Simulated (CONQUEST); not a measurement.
# LiCl under changes of volume

One of the cells (16.871 Å³/atom); the others are scaled copies at fixed shape and fractional positions:

```
Cl Li
1.0
     3.62713    0.00000    0.00000
     0.00000    3.62713    0.00000
     0.00000    0.00000    5.12954
Cl Li
2 2
Direct
  0.00000 0.00000 0.50000
  0.50000 0.50000 0.00000
  0.00000 0.00000 0.00000
  0.50000 0.50000 0.50000
```

```yaml
Program: CONQUEST 1.3
Functional: PBEsol
Potentials_or_basis: PseudoDojo NC PBEsol, DZP, grid of 36 × 36 × 48 points
k_mesh: 7 × 7 × 5
Occupations: fermi-dirac, width 0.05 eV
Spin: no spin polarisation
```

```tsv
volume (Å³/atom)	energy over the lowest point (meV/atom)	pressure (GPa)	gap on the mesh (eV)
15.859	?	?	?
16.196	0.14	0.4	6.52
16.534	0.00	-0.3	6.40
16.871	1.20	-0.9	6.29
17.209	3.69	-1.5	6.18
17.546	7.41	-2.1	6.07
17.883	12.33	-2.6	5.97
```

Problem. What does the run at 15.859 Å³/atom give?

Solution. Energy over the lowest point 1.83 meV/atom; pressure 1.2 GPa; gap on the mesh 6.65 eV.

Worked out: A Birch-Murnaghan fit of order 3 (a polynomial in V^(-2/3)) to the other rows has its minimum at 16.40 Å³/atom with B0 = V·E''(V) = 31 GPa (rough, since the energies scatter). It gives 1.64 meV/atom at 15.859 Å³/atom, against the run's 1.83, and -dE/dV = 1.0 GPa, against 1.2. A straight line through the other rows of the gap, of slope -5.55 eV per unit of ln V, extrapolates to 6.63 eV, against the run's 6.65.

Energies are extrapolated to zero smearing.

Caveats: an odd mesh through Γ misses points on the zone boundary, where band edges often lie; the basis of atomic orbitals isn't converged, which shifts pressures, moduli and gaps; the run breaks the cell's symmetry a little (some runs).

Cost: 7 timed runs behind this (PBEsol equation of state) took 26 to 29 s of wall time each (median 28 s), on one thread of Intel Xeon 6975P-C (Granite Rapids). Launch command: `OMP_NUM_THREADS=1 Conquest`. The hosts were shared with other jobs.
